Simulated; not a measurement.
## La, dhcp: geometry optimisation

Computed with DFT, PBEsol, plane waves (420 eV) with PAW, scalar-relativistic. The PAW files were generated under PBE, with cores re-solved for the functional.

k-point mesh 10×10×3, Fermi-Dirac smearing 0.1 eV, no spin polarisation. Cell and atoms relax.

Starting structure:

```yaml
crystal:
  lattice:
    - [3.7700018307, 0.0, 0.0]
    - [-1.8850009153, 3.2649173577, 0.0]
    - [0.0, 0.0, 12.159]
  atoms:
    - { symbol: La, position: [0.0, 0.0, 0.0] }
    - { symbol: La, position: [0.0, 0.0, 0.5] }
    - { symbol: La, position: [0.3333333333, 0.6666666667, 0.75] }
    - { symbol: La, position: [0.6666666667, 0.3333333333, 0.25] }
hamiltonian:
  xc: pbesol
  pseudopotentials:
    kind: paw
    paw:
      La: "pseudopotentials/La.paw"
basis:
  ecutwfc: 420
  fft_grid_basis: typed
kpoints:
  mp_grid: { grid: [10, 10, 3], shift: [0, 0, 0] }
magnetization:
  spin_polarized: false
scf:
  occupations: { method: fermi_dirac, width: 0.1 }
relax:
  max_steps: 60
  f_tol: 0.01
  cell: {}
```

Task: What cell does the relaxation end in?

Result: P6_3/mmc with a = 3.665 Å, c = 11.757 Å (c/a = 3.208); 34.19 Å³ per atom against 37.42 at the start (-8.6 %).

Task: How much energy does the relaxation gain?

Result: 22.8 meV per atom.

A run of the PBEsol relaxation behind this (4 atoms in its input) took 12 s (wall time) on 4 threads (processor not recorded). The program was a development build.
